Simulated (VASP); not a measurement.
The system is GaAs.

```
As Ga
1.0
     3.99359    0.00000    0.00000
    -1.99680    3.45855    0.00000
     0.00000    0.00000    6.58611
As Ga
2 2
Direct
  0.66667 0.33333 0.87402
  0.33333 0.66667 0.37402
  0.66667 0.33333 0.49998
  0.33333 0.66667 0.99998
```

Measurements of this composition are mostly on another form, of space group No. 216.

```yaml
Program: VASP 6.6.1
Task: relaxation of cell and atoms
Functional: PBE
Potentials_or_basis: VASP PAW PBE potentials, release 64 (As, Ga_h)
Cutoff: 980 eV
k_mesh: 8 × 8 × 4
Occupations: fermi-dirac, width 0.05 eV
Spin: no spin polarisation
```

At the start: pressure 2.9 GPa; volume 22.74 Å³/atom.

Where does the relaxation end?

Over 3 steps the energy falls by 8.8 meV/atom and the volume is 23.75 Å³/atom (+4.4 %); space group P6_3mc (No. 186, to 0.05 Å).

Step by step:
```csv
step,energy change (eV),largest force (eV/Å),pressure (GPa),volume (Å³)
1,0.0000,0.0153,2.92,90.97
2,-0.0307,0.0173,-0.88,96.54
3,-0.0351,0.0105,0.00,95.00
```

Final structure:
```
As Ga
1.0
     4.05257    0.00000    0.00000
    -2.02629    3.50963    0.00000
     0.00000    0.00000    6.67956
As Ga
2 2
Direct
  0.66667 0.33333 0.87393
  0.33333 0.66667 0.37393
  0.66667 0.33333 0.50007
  0.33333 0.66667 0.00007
```

The PBE cell relaxation behind this (4 atoms in its input) needed 12 min of wall time on one MPI rank of AMD EPYC 7R43 (Zen 3). Launch command: `mpirun -np 1 vasp_std > vasp.out`. The host was shared with other jobs, which can slow a run.
